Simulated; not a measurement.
## HgTe: strain energy, fitted

HgTe, P3_121, a = 4.513 Å, c = 10.156 Å. This isn't the usual stable structure of the compound. The program: PBEsol, PAW, 420 eV, Γ-centred 12×12×4 mesh on 6 atoms, Gaussian smearing 0.02 eV; no spin polarisation. Series: biaxial strain in the a-b plane, c and atoms relaxed; x is the strain in per cent. y is the free energy over the unstrained cell, V0 = 29.856 Å³/atom.

| x (%) | y (meV/atom) |
| --- | --- |
| -3.0 | ? |
| -2.0 | 3.19 |
| -1.0 | 0.77 |
| 0.0 | 0.00 |
| 1.0 | 0.74 |
| 2.0 | 2.88 |
| 3.0 | 6.28 |

Question: Fit y = c2 x² + c3 x³ to the other rows, turn c2 into a modulus, and predict the missing energy.

Answer: Least squares on the rows shown. y = 0.7578 x² − 0.01990 x³. In eV per unit strain² c2 is 7.578; M is the biaxial modulus (E = M V0 ε²): 7.578 × 160.2 / (29.856) = 41 GPa. At x = -3.0 the fit asked for gives 7.36 meV/atom. The run gave 7.40 meV/atom, so the fit is 0.04 meV/atom too low, a small miss on the scale of the series.

Spin–orbit coupling is left out, which can shift energies with elements as heavy as these.

Time and hardware: 14 of the runs behind this (inputs of 6 atoms) took 64 s to 3.1 min of wall time each (median 2 min), on one thread of Arm Neoverse V2 or Intel Xeon 6975P-C (Granite Rapids). The hosts were shared with other jobs. The program was a development build.
